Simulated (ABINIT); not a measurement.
# TbZn (Pm-3m) in ABINIT: reference runs

Reference runs on TbZn: the cell as given.

Everything below comes from runs of ABINIT 10.8.3 (patched build). Logs are shortened: lines on timing, memory, paths and dates and some standing lists are left out, and cuts for length are marked. The log counts tension as positive stress, the text compression.

## 1. The crystal as given

Symmetry: Pm-3m, No. 221, cubic system. The conventional cell has a = 3.566 Å, b = 3.566 Å, c = 3.566 Å, α = 90.00°, β = 90.00°, γ = 90.00°. Tb (site symmetry m-3m) has 8 Zn at 3.09 Å as nearest neighbours. Zn (site symmetry m-3m) has 8 Tb at 3.09 Å as nearest neighbours.

## 2. Single point, PBE, collinear spin, ferromagnetic start

File run.abi:

```
# Pseudopotentials
pp_dirpath "./"
pseudos "Tb.GGA_PBE-JTH.xml, Zn.GGA_PBE-JTH.xml"

# Structure
acell 3.566 3.566 3.566 Angstrom
rprim
     1.0000000000     0.0000000000     0.0000000000
     0.0000000000     1.0000000000     0.0000000000
     0.0000000000     0.0000000000     1.0000000000
ntypat 2
znucl 65 30
natom 2
typat 1 2
xcart
     0.0000000000     0.0000000000     0.0000000000
     1.7830000000     1.7830000000     1.7830000000 Angstrom

# Plane-wave basis
ecut 22.0
pawecutdg 44.0

# k points
kptopt 1
ngkpt 8 8 8
nshiftk 1
shiftk 0.0 0.0 0.0

# Exchange and correlation
ixc 11

# Bands and occupations
nband 24
occopt 3
tsmear 0.00183747

# Spin
nsppol 2
spinat
     0.0000000000     0.0000000000     6.0000000000
     0.0000000000     0.0000000000     0.0000000000

# SCF cycle
nstep 100
tolvrs 1.0e-9

# Output
iomode 3
prtwf 0
prtden 0
prteig 0
prtebands 0
```

Potentials or basis: JTH PAW PBE v2.0.

On the command line:

```console
> abinit run.abi > log 2>&1
```

run.abo:

```text
.Version 10.8.3 of ABINIT
 Symmetries : space group Pm -3 m (#221); Bravais cP (primitive cubic)
================================================================================
 Values of the parameters that define the memory need of the present run
     intxc =       0    ionmov =       0      iscf =      17    lmnmax =      32
     lnmax =       8     mgfft =      30  mpssoang =       4    mqgrid =    3001
     natom =       2  nloc_mem =       2    nspden =       2   nspinor =       1
    nsppol =       2      nsym =      48    n1xccc =       1    ntypat =       2
    occopt =       3   xclevel =       2
       mpw =        1528          nfft =       27000          nkpt =          35
 PAW method is used; the additional fine FFT grid is defined by:
   mgfftf=        45    nfftf =     91125
================================================================================
================================================================================

--------------------------------------------------------------------------------
------------- Echo of variables that govern the present computation ------------
--------------------------------------------------------------------------------
 -outvars: echo values of preprocessed input variables --------
            acell      6.7387633650E+00  6.7387633650E+00  6.7387633650E+00 Bohr
              amu      1.58925340E+02  6.53900000E+01
             ecut      2.20000000E+01 Hartree
              ixc          11
         kptrlatt        8    0    0      0    8    0      0    0    8
          kptrlen      5.39101069E+01
            natom           2
            nband          24
            ngfft          30      30      30
          ngfftdg          45      45      45
             nkpt          35
           nspden           2
           nsppol           2
            nstep         100
             nsym          48
           ntypat           2
           occopt           3
        pawecutdg      4.40000000E+01 Hartree
         pawxcdev           0
           prtden           0
        prtebands           0
           prteig           0
            prtwf           0
          spgroup         221
           spinat      0.0000000000E+00  0.0000000000E+00  6.0000000000E+00
                       0.0000000000E+00  0.0000000000E+00  0.0000000000E+00
           tolvrs      1.00000000E-09
           tsmear      1.83747000E-03 Hartree
            typat      1  2
           useylm           1
           xangst      0.0000000000E+00  0.0000000000E+00  0.0000000000E+00
                       1.7830000000E+00  1.7830000000E+00  1.7830000000E+00
            xcart      0.0000000000E+00  0.0000000000E+00  0.0000000000E+00
                       3.3693816825E+00  3.3693816825E+00  3.3693816825E+00
             xred      0.0000000000E+00  0.0000000000E+00  0.0000000000E+00
                       5.0000000000E-01  5.0000000000E-01  5.0000000000E-01
            znucl       65.00000   30.00000

[... 196 lines left out ...]
              =  3.566000000000  3.566000000000  3.566000000000 angstroms
 Fermi (or HOMO) energy (hartree) =   0.18339   Average Vxc (hartree)=  -0.37557
 Magnetization (Bohr magneton)=  6.20595836E+00
 Total spin up =  1.86029792E+01   Total spin down =  1.23970208E+01
 Eigenvalues (hartree) for nkpt=  35  k points, SPIN UP:
 kpt#   1, nband= 24, wtk=  0.00195, kpt=  0.0000  0.0000  0.0000 (reduced coord)
  -1.51883   -0.65215   -0.65215   -0.65215   -0.08147   -0.07748   -0.07748   -0.06947
  -0.06947   -0.06947    0.02524    0.02524    0.02524    0.02777    0.02777    0.02777
   0.06515    0.16960    0.16960    0.35548    0.35548    0.35548    0.36814    0.36814
      occupation numbers for kpt#   1
   1.00000    1.00000    1.00000    1.00000    1.00000    1.00000    1.00000    1.00000
   1.00000    1.00000    1.00000    1.00000    1.00000    1.00000    1.00000    1.00000
   1.00000    0.99945    0.99945    0.00000    0.00000    0.00000    0.00000    0.00000
 prteigrs : prtvol=0 or 1, do not print more k-points.

 Eigenvalues (hartree) for nkpt=  35  k points, SPIN DOWN:
 kpt#   1, nband= 24, wtk=  0.00195, kpt=  0.0000  0.0000  0.0000 (reduced coord)
  -1.42109   -0.57941   -0.57941   -0.57941   -0.07642   -0.07642   -0.07087   -0.06948
  -0.06948   -0.06948    0.17799    0.18900    0.18900    0.18900    0.20473    0.20473
   0.20548    0.20548    0.20548    0.38099    0.38099    0.38531    0.38531    0.38531
      occupation numbers for kpt#   1
   1.00000    1.00000    1.00000    1.00000    1.00000    1.00000    1.00000    1.00000
   1.00000    1.00000    0.94977    0.04516    0.04516    0.04516    0.00001    0.00001
   0.00001    0.00001    0.00001    0.00000    0.00000    0.00000    0.00000    0.00000
 prteigrs : prtvol=0 or 1, do not print more k-points.

--- !EnergyTerms
iteration_state     : {dtset: 1, }
comment             : Components of total free energy in Hartree
kinetic             :  1.82943246905003E+01
hartree             :  4.47540204143075E+01
xc                  : -7.51252243834772E+00
Ewald energy        : -1.33445703021350E+02
psp_core            :  9.89950387146186E+00
local_psp           : -1.22358834411486E+02
PAW spherical_terms : -4.22434425469003E+00
internal            : -1.94593555149604E+02
'-kT*entropy'       : -1.44552381495755E-03
total_energy        : -1.94595000673419E+02
total_energy_eV     : -5.29519972486134E+03
...

--- !EnergyTermsDC
iteration_state     : {dtset: 1, }
comment             : '"Double-counting" decomposition of free energy'
band_energy         : -6.50172684018188E+00
Ewald energy        : -1.33445703021350E+02
psp_core            :  9.89950387146186E+00
xc_dc               : -4.26329003762713E+01
PAW spherical_terms : -2.19127313016449E+01
internal            : -1.94593557667986E+02
'-kT*entropy'       : -1.44552381495755E-03
total_energy_dc     : -1.94595003191801E+02
total_energy_dc_eV  : -5.29519979339001E+03
...

--- !EnergyTermsWithPAWCore
iteration_state     : {dtset: 1, }
comment             : 'Components of total free energy, including PAW core contributions'
Total energy        : -1.35053185991793E+04
Total energy DC     : -1.35053186016977E+04
Total energy (eV)   : -3.67498440777298E+05
Total energy DC (eV): -3.67498440845827E+05
...

 Cartesian components of stress tensor (hartree/bohr^3)
  sigma(1 1)= -4.82909106E-05  sigma(3 2)=  0.00000000E+00
  sigma(2 2)= -4.82909106E-05  sigma(3 1)=  0.00000000E+00
  sigma(3 3)= -4.82909106E-05  sigma(2 1)=  0.00000000E+00

-Cartesian components of stress tensor (GPa)         [Pressure=  1.4208E+00 GPa]
- sigma(1 1)= -1.42076764E+00  sigma(3 2)=  0.00000000E+00
- sigma(2 2)= -1.42076764E+00  sigma(3 1)=  0.00000000E+00
- sigma(3 3)= -1.42076764E+00  sigma(2 1)=  0.00000000E+00

== END DATASET(S) ==============================================================
================================================================================

 -outvars: echo values of variables after computation  --------
            acell      6.7387633650E+00  6.7387633650E+00  6.7387633650E+00 Bohr
           etotal     -1.9459500319E+02
            fcart     -0.0000000000E+00 -0.0000000000E+00 -0.0000000000E+00
                      -0.0000000000E+00 -0.0000000000E+00 -0.0000000000E+00
           strten     -4.8290910553E-05 -4.8290910553E-05 -4.8290910553E-05
                       0.0000000000E+00  0.0000000000E+00  0.0000000000E+00
           xangst      0.0000000000E+00  0.0000000000E+00  0.0000000000E+00
                       1.7830000000E+00  1.7830000000E+00  1.7830000000E+00
             xred      0.0000000000E+00  0.0000000000E+00  0.0000000000E+00
                       5.0000000000E-01  5.0000000000E-01  5.0000000000E-01
 Calculation completed.
```

Wall time 5.9 min (1 thread of Arm Neoverse V1, shared host); peak memory 0.21 GiB.

Results:

```yaml
Free_energy: -5295.1998 eV
Pressure: 1.4 GPa
Band_gap_on_the_k_mesh: none (metal or under the smearing width)
Net_moment: 6.21 μB per cell
Site_moments: Tb +5.96; Zn -0.00 μB
Valence_electrons_inside_the_program's_atomic_spheres: Tb 16.52; Zn 10.77
```

Levels at points of the mesh, in eV from the Fermi level:
Spin up:
| k point | band 17 | band 18 | band 19 | band 20 | band 21 | band 22 |
| --- | --- | --- | --- | --- | --- | --- |
| (0.00, 0.00, 0.00) | -3.22 | -0.38 | -0.38 | 4.68 | 4.68 | 4.68 |
| (0.50, 0.00, 0.00) | -3.64 | -3.22 | 0.07 | 1.43 | 1.43 | 4.83 |
| (0.50, 0.50, 0.00) | -3.27 | -0.14 | 0.08 | 0.08 | 2.95 | 2.95 |
| (0.50, 0.50, 0.50) | -2.04 | -2.04 | -2.04 | -0.15 | 5.65 | 5.65 |
Spin down:
| k point | band 9 | band 10 | band 11 | band 12 | band 13 | band 14 | band 15 | band 16 |
| --- | --- | --- | --- | --- | --- | --- | --- | --- |
| (0.00, 0.00, 0.00) | -6.88 | -6.88 | -0.15 | 0.15 | 0.15 | 0.15 | 0.58 | 0.58 |
| (0.50, 0.00, 0.00) | -6.86 | -3.74 | -3.13 | -0.16 | 0.14 | 0.27 | 0.27 | 0.51 |
| (0.50, 0.50, 0.00) | -6.74 | -3.94 | -0.27 | -0.05 | -0.05 | 0.20 | 0.20 | 0.32 |
| (0.50, 0.50, 0.50) | -6.74 | -1.73 | -1.73 | -1.73 | -1.32 | 0.17 | 0.17 | 0.17 |

Caveat: the magnetic or orbital state may not be the lowest; spin-orbit coupling is left out, which moves the levels of the heavy elements; without U or exact exchange the f levels are misplaced, which can close gaps and shift moments and volumes.

## 3. Single point, PBE, collinear spin, ferromagnetic start

File run.py:

```python
import json, os
import numpy as np
from ase.units import GPa
from ase.calculators.abinit import Abinit, AbinitProfile
from ase import Atoms

atoms = Atoms(['Tb', 'Zn'],
              cell=[[3.566, 0.0, 0.0], [0.0, 3.566, 0.0], [0.0, 0.0, 3.566]],
              scaled_positions=[[0.0, 0.0, 0.0], [0.5, 0.5, 0.5]],
              pbc=True)
atoms.set_initial_magnetic_moments([6.0, 0.0])

profile = AbinitProfile(command='abinit', pp_paths=[os.path.abspath('pseudos')])
params = dict(
    pps='pawxml', xc='PBE',
    ecut=598.6505,
    pawecutdg=1197.301,
    kptopt=1,
    ngkpt=[8, 8, 8],
    nshiftk=1,
    shiftk=[0.0, 0.0, 0.0],
    ixc=11,
    nband=24,
    occopt=3,
    tsmear=0.05,
    nstep=100,
    tolvrs=1e-09,
    prtwf=0,
    prtden=0,
)

atoms.calc = Abinit(profile=profile, directory='run', **params)
energy = atoms.get_potential_energy()
forces = atoms.get_forces()
stress = atoms.get_stress()
print(f'energy {energy:.6f} eV')
print('forces (eV/A)')
print(np.round(forces, 5))
print('stress (GPa, Voigt, tension positive)', np.round(stress / GPa, 4))
json.dump(dict(energy=energy, forces=forces.tolist(), stress=stress.tolist(), cell=atoms.cell.tolist(), frac=atoms.get_scaled_positions(wrap=False).tolist()), open('results.json', 'w'))
```

Potentials or basis: JTH PAW PBE v2.0.

On the command line:

```console
> python run.py
```

It took 4.4 min on 1 thread of Arm Neoverse V1, shared host; peak memory 0.2 GiB.

It converged, with:

| Quantity | Value |
| --- | --- |
| Free energy | -5295.1998 eV |
| Pressure | 1.4 GPa |
| Band gap on the k mesh | none (metal or under the smearing width) |
| Net moment | 6.21 μB per cell |
| Site moments | Tb +5.96; Zn -0.00 μB |
| Valence electrons inside the program's atomic spheres | Tb 16.52; Zn 10.77 |

Levels at points of the mesh, in eV from the Fermi level:
Spin up:
| k point | band 17 | band 18 | band 19 | band 20 | band 21 | band 22 |
| --- | --- | --- | --- | --- | --- | --- |
| (0.00, 0.00, 0.00) | -3.22 | -0.38 | -0.38 | 4.68 | 4.68 | 4.68 |
| (0.50, 0.00, 0.00) | -3.64 | -3.22 | 0.07 | 1.43 | 1.43 | 4.83 |
| (0.50, 0.50, 0.00) | -3.27 | -0.14 | 0.08 | 0.08 | 2.95 | 2.95 |
| (0.50, 0.50, 0.50) | -2.04 | -2.04 | -2.04 | -0.15 | 5.65 | 5.65 |
Spin down:
| k point | band 10 | band 11 | band 12 | band 13 | band 14 | band 15 |
| --- | --- | --- | --- | --- | --- | --- |
| (0.00, 0.00, 0.00) | -6.88 | -0.15 | 0.15 | 0.15 | 0.15 | 0.58 |
| (0.50, 0.00, 0.00) | -3.74 | -3.13 | -0.16 | 0.14 | 0.27 | 0.27 |
| (0.50, 0.50, 0.00) | -3.94 | -0.27 | -0.05 | -0.05 | 0.20 | 0.20 |
| (0.50, 0.50, 0.50) | -1.73 | -1.73 | -1.73 | -1.32 | 0.17 | 0.17 |

Caveat: the magnetic or orbital state may not be the lowest; spin-orbit coupling is left out, which moves the levels of the heavy elements; without U or exact exchange the f levels are misplaced, which can close gaps and shift moments and volumes.
